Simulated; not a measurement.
Method: DFT PBE, scalar-relativistic, plane waves, PAW. Settings: cutoff 420 eV, Γ-centred meshes spaced at most about 0.3 Å⁻¹, and about 0.25 Å⁻¹ or finer for metals (2π included), Gaussian smearing. No spin polarisation.

These are static total energies at zero pressure.

Two forms of BW were relaxed alike.

1.

```
CELL_PARAMETERS angstrom
3.31285 0.00000 0.00000
-1.65643 2.86901 0.00000
0.00000 0.00000 4.71753
ATOMIC_POSITIONS crystal
B 0.00000 0.00000 0.00000
B 0.00000 0.00000 0.50000
W 0.33333 0.66667 0.25000
W 0.66667 0.33333 0.75000
```

2.

```
CELL_PARAMETERS angstrom
1.58969 -4.25266 0.00000
1.58969 4.25266 0.00000
0.00000 0.00000 3.10370
ATOMIC_POSITIONS crystal
B 0.56093 0.43907 0.75000
B 0.43907 0.56093 0.25000
W 0.85536 0.14464 0.75000
W 0.14464 0.85536 0.25000
```

**Question.** Which would you expect to be lower, and how large is the difference?

**Answer.** Cell 2 is lower, by 255 meV/atom. Cell 1 has the anti-nickel arsenide type, space group P6_3/mmc (No. 194), 11.2 Å³/atom and no gap on its mesh; cell 2 has the CrB type, space group Cmcm (No. 63), 10.5 Å³/atom and no gap. Counting B atoms around W (those within 1.25 times the shortest such distance or 1.15 times the sum of covalent radii), cell 1 has W 6 and cell 2 has W 7. Cell 2 holds B–B chains (shortest 1.87 Å); in cell 1 the shortest B–B distance is 2.36 Å. The denser one is the lower, and pressure would at first widen the difference. Origin: cell 1, invented; cell 2, reached from a Materials Project cell. Shaken at random and relaxed again, cell 2 came back. The lowest form computed isn't among them: it has space group I4_1/amd (No. 141), 10.5 Å³/atom, is reached from a cell as deposited in COD and lies 14 meV/atom below the best shown. Checks on cell 2: no imaginary mode at Γ (other wave vectors untested).

Spin–orbit coupling, which can matter for W, is left out. Cells without such a test can be saddle points. Some structure types and database cells were kept out of the candidates from the start, so a known form may be missing.
